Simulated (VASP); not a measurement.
# Relaxation of the cell in VASP: time against plane-wave cutoff (eV)

VASP 6.6.1. In each row only this setting changes. Both runs of a row used the same kind of processor and as many cores (1 or 2 or 4) on a shared host; rows can differ in both.

| Material | Functional | Atoms | Plane-wave cutoff (eV), loosest | Time (s) | Plane-wave cutoff (eV), tightest | Time (s) | Ratio |
|---|---|---|---|---|---|---|---|
| Cu (Fm-3m) | LDA+U | 1 | 300 | 11 | 780 | 26 | 2.4 |
| CsBr (Pm-3m) | revPBE | 2 | 220 | 14 | 650 | 33 | 2.4 |
| Pt (Fm-3m) | PBEsol | 1 | 230 | 17 | 650 | 38 | 2.2 |
| CuZn (Pm-3m) | PBE | 2 | 300 | 14 | 780 | 38 | 2.7 |
| SiC (F-43m) | PBE | 2 | 400 | 28 | 840 | 61 | 2.2 |
| PdIn (Pm-3m) | MS2 | 2 | 250 | 42 | 650 | 94 | 2.2 |
| GaAs (F-43m) | PBE | 2 | 280 | 76 | 750 | 120 | 1.6 |
| Si (Fd-3m) | SCAN | 2 | 240 | 79 | 640 | 200 | 2.5 |
| ZnSe (F-43m) | LAK | 2 | 280 | 79 | 720 | 282 | 3.6 |

The tightest run takes 1.6 to 3.6 times as long as the loosest, 2.4 times in the median. These times include fixed costs, such as the start and steps that the setting doesn't touch.

Hardware used for the timed runs behind this: one MPI rank of Intel Xeon 6975P-C (Granite Rapids) or Intel Xeon Platinum 8488C (Sapphire Rapids). The machines were shared with other jobs.
